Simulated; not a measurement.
# NaTl: properties at the relaxed cell

An exercise on one series of results from a longer session: the logs are not shown, and one member is left open.

Method: DFT PBEsol, scalar-relativistic, plane waves, PAW.

1 further run of the same task is left out (set aside as unsound or not needed).

## The starting structure

The structure is cubic, space group Fd-3m (No. 227). The conventional cell has a = 7.476 Å, b = 7.476 Å, c = 7.476 Å, α = 90.00°, β = 90.00°, γ = 90.00°. Na (site symmetry -43m) is surrounded by 4 Na at 3.24 Å and 4 Tl at 3.24 Å. Tl (site symmetry -43m) has 4 Na at 3.24 Å and 4 Tl at 3.24 Å in its first shell of neighbours.

Coordinates:

```cif
data_structure
_symmetry_space_group_name_H-M 'P 1'
_symmetry_Int_Tables_number 1
_cell_length_a 5.2863
_cell_length_b 5.2863
_cell_length_c 5.2863
_cell_angle_alpha 60.000
_cell_angle_beta 60.000
_cell_angle_gamma 60.000
_cell_volume 104.46
loop_
_atom_site_label
_atom_site_type_symbol
_atom_site_fract_x
_atom_site_fract_y
_atom_site_fract_z
_atom_site_occupancy
Na1 Na 0.50000 0.50000 0.50000 1
Na2 Na 0.75000 0.75000 0.75000 1
Tl1 Tl 0.00000 0.00000 0.00000 1
Tl2 Tl 0.25000 0.25000 0.25000 1
```

This cell was relaxed beforehand with the same method: volume 26.11 Å³/atom, gap on the mesh none (metal).

Set-up of the first run:

Contents of input.yaml:

```yaml
crystal:
  lattice:
    - [0.0, 3.7379589014, 3.7379589014]
    - [3.7379589014, 0.0, 3.7379589014]
    - [3.7379589014, 3.7379589014, 0.0]
  atoms:
    - { symbol: Na, position: [0.5, 0.5, 0.5] }
    - { symbol: Na, position: [0.75, 0.75, 0.75] }
    - { symbol: Tl, position: [0.0, 0.0, 0.0] }
    - { symbol: Tl, position: [0.25, 0.25, 0.25] }
basis:
  ecutwfc: 420
kpoints:
  mp_grid: { grid: [10, 10, 10] }
  band_path:
    path:
      - [[0.0, 0.0, 0.0], [0.5, 0.0, 0.5], [0.625, 0.25, 0.625]]
      - [[0.375, 0.375, 0.75], [0.0, 0.0, 0.0], [0.5, 0.5, 0.5], [0.5, 0.25, 0.75], [0.5, 0.0, 0.5]]
    npoints: 14
hamiltonian:
  xc: pbesol
scf:
  occupations: { method: gaussian, width: 0.1 }
  n_extra_bands: 10
output:
  forces: true
  stress: true
  eigenvalues: true
  populations: true
  dos: { projected: true, de: 0.02, nscf_kmesh: { grid: [15, 15, 15] } }
  bader: true
  write_density: true
  write_potential: true
  elf: true
  volumetric_format: npy
```

Run with:

```bash
$ dft run input.yaml --threads 1 --pin off --max-ram 2560MiB --backend cpu --events-out ev --progress --plain --runs-dir out
```

Steps of the session up to this table: Bands, states and charges; Volume × 0.97; The cell scaled to 1.03 of its volume; Volume × 0.94; Point at V/V0 = 1.06.

One of the session's tables, all rows but one given; the rest of the session is left out.

It belongs to the step «Equation of state». 

```
volume (Å³/atom)  energy above the lowest point (meV/atom)  pressure (GPa)
          24.547                                       7.8            1.70
          25.331                                       1.9            0.79
          26.114                                       0.0            0.04
          26.897                                         ?               ?
          27.681                                       5.9           -1.11
```

Q: Estimate the row for volume (Å³/atom) = 26.897 from the others.

Worked estimate for «energy above the lowest point (meV/atom)». A straight line through the neighbours (26.114, 0.0) and (27.681, 5.9) gives 0.0 + (5.9 − 0.0) × (26.897 − 26.114) / (27.681 − 26.114) = 2.9; a parabola fitted to 3 rows on both sides gives 1.3.

**Answer.** energy above the lowest point (meV/atom): 1.5; pressure (GPa): -0.59. In «energy above the lowest point (meV/atom)» the line misses by +1.4 and the parabola by -0.2.

Wall times with 4 atoms in the input, where recorded: PBEsol single point (5 runs), 7.8 to 51 s each on one thread of Arm Neoverse V1; PBEsol cell relaxation, 18 s on one thread of Arm Neoverse V2. The times give a sense of scale, and aren't a controlled comparison. The hosts were shared, and the program was a development build.
